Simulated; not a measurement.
K₃Sb (started from an entry of an open crystallographic database), relaxed with r2SCAN. Space group Fm-3m (No. 225), cubic; conventional cell a = 8.449 Å, 37.70 Å³ an atom. Around K lie 8 K at 3.66 Å and 6 Sb at 4.22 Å; around K lie 4 Sb at 3.66 Å and 4 K at 3.66 Å; around Sb lie 14 K at 3.66–4.22 Å.

```
K Sb
1.0
     0.00000    4.22474    4.22474
     4.22474    0.00000    4.22474
     4.22474    4.22474    0.00000
K Sb
3 1
Direct
  0.50000 0.50000 0.50000
  0.75000 0.75000 0.75000
  0.25000 0.25000 0.25000
  0.00000 0.00000 0.00000
```

3 runs of a plane-wave code on this cell differ in the functional (and in the settings that go with it). Levels are in eV from each run's valence top; v1 is the last filled band, c1 the first empty one.

Run A, mean stress 0.0 GPa (compression positive):
```tsv
point	v2	v1	c1	c2
Γ	0.00	0.00	1.34	3.24
X	-0.06	-0.06	1.97	2.59
U	-0.52	-0.08	2.36	3.27
L	-0.10	-0.10	3.03	3.89
```

Run B, mean stress +0.2 GPa (compression positive):
```tsv
point	v2	v1	c1	c2
Γ	0.00	0.00	1.96	4.29
X	-0.11	-0.11	2.76	3.46
U	-0.66	-0.13	3.21	4.20
L	-0.13	-0.13	3.77	4.85
```

Run C, mean stress +0.5 GPa (compression positive):
```tsv
point	v2	v1	c1	c2
Γ	0.00	0.00	0.81	2.89
X	-0.06	-0.06	1.57	2.17
U	-0.56	-0.08	1.96	2.85
L	-0.10	-0.10	2.53	3.51
```

Problem. Match the runs to PBE, r2SCAN, PBE0.

Solution. A is r2SCAN, B is PBE0, C is PBE. In order of the gap: PBE 0.81, r2SCAN 1.34, PBE0 1.96 eV.

The values are computed, spin-unpolarised, and not measurements.

Spin-orbit coupling is left out, which matters wherever the heavy atoms make up the band edges.

The program warns that its thresholds are loose for a hybrid's stress.

The meshes of the hybrids are coarse, so their gaps aren't converged to the digits shown.

Wall-clock times with 4 atoms in the input: PBE band structure, 5.8 s; r2SCAN single point, 8.4 s; PBE relaxation, 8.9 s; r2SCAN relaxation, 23 s; PBE0 single point, 1.9 min. They ran on 2 threads of Intel Xeon Platinum 8375C (Ice Lake). Launch command: `dft run input.yaml --threads 2 --pin off --max-ram 2211MiB --backend cpu --events-out ev --progress --plain --runs-dir out`. The times give a sense of scale, and aren't a controlled comparison. The hosts were shared with other jobs. The program was a development build.
